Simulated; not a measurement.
# NbIr (P4/mmm): equation of state

Aim: energy against volume of NbIr in PBE, for its equilibrium volume and stiffness.

Program: an electronic-structure code. These are calculated values, not measurements. Logs are shortened: lines on timing, memory, paths and dates and some standing lists are left out, and cuts for length are marked.

## 1. The structure

Symmetry: P4/mmm, No. 123, tetragonal system. The conventional cell has a = 2.850 Å, b = 2.850 Å, c = 3.861 Å, α = 90.00°, β = 90.00°, γ = 90.00°. Around Ir (site symmetry 4/mmm) lie 8 Nb at 2.79 Å and 4 Ir at 2.85 Å. Nb (site symmetry 4/mmm) is surrounded by 8 Ir at 2.79 Å and 4 Nb at 2.85 Å.

## 2. Equation of state, PBE

Potentials or basis: all-electron LAPW, scalar-relativistic.

No new run: the results of the series are fitted here.

Results:

- Equilibrium volume: 16.05 Å³/atom
- Bulk modulus at fixed shape and positions: 257 GPa
- Pressure derivative of the bulk modulus: 4.4

Energy against volume, from the lowest point:
```
volume (Å³/atom)  energy (meV/atom)
          14.743              99.39
          15.057              55.20
          15.371              24.82
          15.684               6.83
          15.998               0.00
          16.312               3.20
          16.625              15.42
```

Caveat: the cell was scaled at fixed shape and fractional positions, which overstates the stiffness of a crystal with free parameters, most of all of layers and chains. The run has no spin-orbit coupling, so splittings on Ir are missing.

Run time: the PBE equation of state behind this (2 atoms in its input) took 4.1 min (wall time) on one thread of AMD EPYC 7R43 (Zen 3). The host was shared with other jobs. The program was a development build.
